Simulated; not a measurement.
**Al3Pt2: a line through a two-coordinate scan**

An exercise on one series of results from a longer session: the logs are not shown, and one member is left open.

Program: an electronic-structure code. Level of theory: DFT PBEsol, scalar-relativistic, plane waves, PAW. These are calculated values, not measurements.

9 further runs of the same task are left out: 9 set aside as unsound or not needed.

### The structure to begin with

It takes space group P-3m1 (No. 164, trigonal). The conventional cell has a = 4.206 Å, b = 4.206 Å, c = 5.179 Å, α = 90.00°, β = 90.00°, γ = 120.00°. Al (site symmetry -3m) is surrounded by 6 Pt at 2.57 Å. Al (site symmetry 3m) has 5 Pt at 2.50 to 2.68 Å and 3 Al at 2.86 Å as nearest neighbours. Pt (site symmetry 3m) has 8 Al at 2.50 to 2.68 Å as nearest neighbours.

Coordinates:

```xyz
5
Lattice="4.2061 0.0000 0.0000 -2.1031 3.6426 0.0000 0.0000 0.0000 5.1795" Properties=species:S:1:pos:R:3 pbc="T T T"
Al    0.0000    0.0000    0.0000
Al    0.0000    2.4284    3.3487
Al    2.1031    1.2142    1.8308
Pt    0.0000    2.4284    0.8519
Pt    2.1031    1.2142    4.3276
```

It goes back to an entry of the Materials Project, which need not be the stable form.

This cell was relaxed beforehand with the same method: volume 15.87 Å³/atom, gap on the mesh none (metal).

### Plan of the line

The energy is mapped over a normal mode and a strain (zone-centre modes of the cell shown) (x along [1 0 0], y along [1 2 0], z along [0 0 1] of the conventional cell).

First coordinate, amplitude of mode 14 (336 cm⁻¹), largest displacement in the unstrained cell: 11 values from −0.249 Å. Second coordinate, strain +e along z and -e/2 along x and y: 7 values from −7.00 %.

Nothing else is relaxed (the pattern is fixed in fractional coordinates). Energies count from the relaxed high-symmetry cell. Points are written as (first, second).

The modes come from a phonon run on the reference cell, made beforehand.

The patterns, per unit of each coordinate (Å):

| atom | x1 | y1 | z1 |
| --- | --- | --- | --- |
| Al1 | 0.000 | 1.000 | 0.000 |
| Al2 | 0.000 | -0.146 | 0.000 |
| Al3 | 0.000 | -0.146 | 0.000 |
| Pt4 | 0.000 | -0.049 | 0.000 |
| Pt5 | 0.000 | -0.049 | 0.000 |

Set-up of the first run:

The input, input.yaml:

```yaml
crystal:
  lattice:
    - [4.3533628418, 0.0, 0.0]
    - [-2.1766814209, 3.7701228129, 0.0]
    - [0.0, 0.0, 4.8169131948]
  atoms:
    - { symbol: Al, position: [-0.0205071569, -0.0410143138, 0.0] }
    - { symbol: Al, position: [0.3363253148, 0.6726506295, 0.6465371122] }
    - { symbol: Al, position: [0.6696586481, 0.3393172962, 0.3534628878] }
    - { symbol: Pt, position: [0.3343376651, 0.6686753302, 0.1644702453] }
    - { symbol: Pt, position: [0.6676709984, 0.3353419969, 0.8355297547] }
basis:
  ecutwfc: 420
kpoints:
  mp_grid: { grid: [12, 12, 8] }
hamiltonian:
  xc: pbesol
scf:
  occupations: { method: gaussian, width: 0.15 }
output:
  forces: true
  stress: true
  eigenvalues: true
```

On the command line:

```
> dft run input.yaml --threads 4 --pin off --max-ram 8192MiB --backend cpu --events-out ev --progress --plain --runs-dir out
```

Steps of the session up to this table: The run at (−0.149 Å, −7.00 %); Point (−0.149 Å, −4.67 %); Grid point (−0.149 Å, 0.00 %); The run at (−0.149 Å, 2.33 %); The run at (−0.149 Å, 4.67 %); The run at (−0.149 Å, 7.00 %).

One table of the session follows, with a row left open; its other results are not shown here.

```
strain +e along z and -e/2 along x and y (%)  slope (eV per %)  pressure (GPa)  largest force on an atom (eV/Å)
                                       −7.00             −0.15            4.83                             1.42
                                       −4.67             −0.09            2.79                             1.52
                                       −2.33             −0.04            1.53                             1.62
                                        0.00              0.00            0.96                             1.72
                                        2.33              0.03            0.97                             1.83
                                        4.67                 ?               ?                                ?
                                        7.00              0.09            2.50                             2.03
```

**Question.** Estimate the row for strain +e along z and -e/2 along x and y (%) = 4.67.

Worked estimate for «slope (eV per %)». A straight line through the neighbours (2.33, 0.03) and (7.00, 0.09) gives 0.03 + (0.09 − 0.03) × (4.67 − 2.33) / (7.00 − 2.33) = 0.06; a parabola fitted to 3 rows on both sides gives 0.06.

**Answer.** slope (eV per %): 0.06; pressure (GPa): 1.51; largest force on an atom (eV/Å): 1.93. In «slope (eV per %)» the line misses by 0.00 and the parabola by 0.00.

Energies count from the relaxed high-symmetry cell. Rows without a step come from runs not printed here or follow by symmetry. Slopes come from the forces (and the stress, where the cell changes), not from differences of energies.

The lowest point of the line is at 0.00 %, 0.137 eV from the zero. Energies and slopes round the minimum, fitted together, put the minimum at −0.175 %, with a curvature of about 0.016 eV per %². The highest point computed, at −7.00 %, lies 0.469 eV above the lowest. This is one cut through a surface in two coordinates; the map's lowest point lies off it. With the other coordinates free, the energies away from the reference would be the same or lower. The runs treat Pt without spin-orbit coupling.

Timing: 8 timed runs behind this (inputs of 5 atoms) took 13 s to 9.6 min of wall time each (median 16 s), on 4 threads of Arm Neoverse V2. Among them: PBEsol single point (6 runs), 13 to 21 s each; PBEsol cell relaxation, 17 s. This isn't a like-for-like benchmark. The hosts were shared, so the times are rough. The program was a development build.
